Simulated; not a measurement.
# YRh: hydrostatic pressure series

Level of theory: DFT PBE, scalar-relativistic, plane waves, PAW. Run with 420 eV cutoff, 12×12×12 k-mesh, Gaussian smearing of 0.10 eV, no spin polarisation.

Reference structure (relaxed):

```yaml
crystal:
  lattice:
    - [3.43394, 0.00000, 0.00000]
    - [0.00000, 3.43394, 0.00000]
    - [0.00000, 0.00000, 3.43394]
  atoms:
    - { symbol: Y, position: [0.50000, 0.50000, 0.50000] }
    - { symbol: Rh, position: [0.00000, 0.00000, 0.00000] }
```

Cell and atoms are relaxed at each pressure within the symmetry of the start, at zero temperature, so transitions that lower the symmetry aren't seen. The k-mesh given is that at zero pressure and may differ at others. a, b and c are the lengths of the cell vectors above.

```tsv
P (GPa)	V (Å³/atom)	V/V0	a (Å)	b (Å)	c (Å)
-1	20.44	1.010	3.445	3.445	3.445
0	20.25	1.000	3.434	3.434	3.434
1	20.06	0.991	3.424	3.424	3.424
4	19.56	0.966	3.395	3.395	3.395
12	18.49	0.913	3.332	3.332	3.332
25	17.22	0.850	3.253	3.253	3.253
50	15.56	0.768	3.145	3.145	3.145
90	13.91	0.687	3.030	3.030	3.030
```

Question: What bulk modulus and pressure derivative fit these points?

Answer: A third-order Birch–Murnaghan fit gives B0 = 110 GPa and B0' = 4.1.

Cost: 8 of the runs behind this (inputs of 2 atoms) needed 4.7 to 22 s of wall time each (median 13 s), on 1 to 4 threads of Arm Neoverse V1 (where recorded). Of these: PBE cell relaxation, 4.7 s on 4 threads. Some hosts were shared, and the program was a development build.
